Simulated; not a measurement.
BiO:

```
Bi O
1.0
     1.99990    1.15464    3.12233
    -1.99990    1.15464    3.12233
     0.00000   -2.30928    3.12233
Bi O
1 1
Direct
  0.00727 0.00727 0.00727
  0.26773 0.26773 0.26773
```

The cell comes from a database or a generator and needn't be the stable form of this composition.

Base run:

```yaml
Program: an electronic-structure code
Functional: PBE
Potentials_or_basis: all-electron PAW datasets made for the crystal
Cutoff: 280 eV
Density_cutoff: 1120 eV
k_mesh: 8 × 8 × 8
Occupations: fermi-dirac, width 0.05 eV
Spin: no spin polarisation
```

Its results: band gap on the k mesh none (metal or under the smearing width); pressure 0.4 GPa; largest force 0.014 eV/Å.

Problem. After a change of settings the same cell gave: band gap on the k mesh none (metal or under the smearing width); pressure -2.9 GPa; largest force 0.035 eV/Å. Which change was it?
A. potentials or basis from all-electron PAW datasets made for the crystal to all-electron LAPW, scalar-relativistic; cutoff from 280 eV to 295 eV; density cutoff from 1120 eV to 1181 eV; occupations from fermi-dirac, width 0.05 eV to gaussian, width 0.05 eV
B. functional from PBE to LDA; potentials or basis from all-electron PAW datasets made for the crystal to all-electron LAPW, scalar-relativistic; cutoff from 280 eV to 295 eV; density cutoff from 1120 eV to 1181 eV
C. potentials or basis from all-electron PAW datasets made for the crystal to all-electron LAPW, scalar-relativistic; cutoff from 280 eV to 295 eV; density cutoff from 1120 eV to 1181 eV
D. functional from PBE to PBEsol; potentials or basis from all-electron PAW datasets made for the crystal to all-electron LAPW, scalar-relativistic; cutoff from 280 eV to 295 eV; density cutoff from 1120 eV to 1180 eV

Solution. D.

Caveats: spin-orbit coupling is left out, which moves the levels of the heavy elements; an odd number of electrons without spin polarisation forces a metal; a magnetic or distorted state may lie lower; the program warned that the printed levels may be off, so bands, gaps and densities of states are rough (some runs).

Not every run made on this cell is shown here.

Run times: 6 timed runs behind this (inputs of 2 atoms) took 17 s to 3 min of wall time each (median 80 s), on one thread of various Arm Neoverse and Intel Xeon processors. For example: PBE single point (3 runs), 56 s to 1.7 min each; PBEsol band structure, 2.8 min; LDA band structure, 3 min. Launch command: `dft run input.yaml --threads 1 --pin off --max-ram 3072MiB --backend cpu --events-out ev --progress --plain --runs-dir out`. The times give a sense of scale, and aren't a controlled comparison. The hosts were shared, so the times are rough. The program was a development build.
